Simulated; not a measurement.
## HfO2 with Al replacing Hf: Gradients around a point defect

Defect: Al replacing Hf, cell charge -1, 24 atoms; a supercell of HfO2 (space group P4_2/nmc) built from a Materials Project structure (computed, not necessarily an observed phase), with the ions relaxed around the defect (PBE).

Space group I-4m2 (No. 119); a = 7.1160, c = 10.3437 Å.

```csv
site,Wyckoff,site symmetry,x,y,z
Al,2d,-4m2,0.5000,0.0000,0.2500
Hf2,2c,-4m2,0.5000,0.0000,0.7500
Hf3,4e,2mm.,0.5000,0.5000,0.2513
Hf5,8g,..2,0.2485,0.7515,0.0000
O9,8i,.m.,0.2828,0.0000,0.3473
O10,8i,.m.,0.7685,0.5000,0.3550
O13,8i,.m.,0.5000,0.7109,0.4025
O14,8i,.m.,0.0000,0.2202,0.3975
```

One atom of each set is listed; the run and its k-mesh use a cell of 24 atoms with edges of 7.22, 7.22, 7.22 Å.

The numbers come from a DFT calculation (PBE, plane waves and PAW, scalar-relativistic, 420 eV cutoff, Γ-centred 4×4×4 k-points, Fermi–Dirac smearing 0.01 eV, cell charge -1).

V_zz is the principal component of the electric field gradient with the largest magnitude, η = (V_xx − V_yy)/V_zz and C_Q = eQV_zz/h.

Moments used: Q(27Al) = 146.6 mb; Q(17O) = -25.58 mb; Q(177Hf) = 3365 mb.

The last gradient column comes from a run on the pure host: its own cell of 6 atoms at the same lattice, PBE, 9×9×7 k-points, ions relaxed with PBE. Small differences can come from the two k-meshes. Its pressure is 9 GPa.

Question: List the sites by distance from the defect with their parameters.

Answer: The run is not spin-polarised.

| site | atoms alike | distance (Å) | V_zz (10²¹ V/m²) | η | C_Q (MHz) | V_zz (η) in the pure host |
| --- | --- | --- | --- | --- | --- | --- |
| Al | 1 | 0.00 | 0.85 | 0.00 | 3.01 | Hf 11.95 (0.00) |
| O9 | 4 | 1.84 | 1.04 | 0.68 | -0.643 | 0.78 (0.34) |
| O13 | 4 | 2.59 | -2.68 | 0.49 | 1.66 | 0.78 (0.34) |
| Hf3 | 2 | 3.56 | -11.36 | 0.20 | -925 | 11.95 (0.00) |
| Hf5 | 4 | 3.61 | -26.8 | 0.15 | -2178 | 11.95 (0.00) |
| O14 | 4 | 4.15 | 1.07 | 0.67 | -0.665 | 0.78 (0.34) |
| O10 | 4 | 4.18 | -2.41 | 0.28 | 1.49 | 0.78 (0.34) |
| Hf2 | 1 | 5.03 | 9.31 | 0.00 | 758 | 11.95 (0.00) |

Against the pure host, among the host's own atoms, the gradient tensor moves most on Hf3 at 3.56 Å, by 23.3 along its most changed direction (V_zz from 11.95 to -11.36); on Hf2, the farthest listed (5.03 Å), it moves by 2.64. On O9, Hf5, O14 and O10 the largest value lies along another axis than in the host, so the two V_zz can't be compared directly. On Hf3 the defect's part outweighs the host's, and V_zz turns sign along the same axis.

The impurity has 4 O at 1.84 Å; also 4 O at 2.59 Å.

The defect repeats with the cell of 24 atoms, so it feels its images. Hf3, Hf5, O14, O10 and Hf2 lie about as near to a second image as to the first, so V_zz and η there (zeros too) aren't those beside a lone defect. The relaxation keeps the site symmetry -4m2 of the start, so the impurity can't leave its site; a start off the site could end lower. A uniform background compensates the cell's charge. Without spin–orbit coupling the gradients at and beside Hf can be off by some per cent, at some sites by more.

Timing: of two timed runs behind this (inputs of 6 to 24 atoms), the shorter needed 56 s of wall time and the longer 6.4 min, on one thread of Arm Neoverse N1 or Arm Neoverse V1. Launch command: `dft run input.yaml --threads 1 --pin off --max-ram 3072MiB --backend cpu --events-out ev --progress --plain --runs-dir out`. The machines were shared with other jobs. The program was a development build.
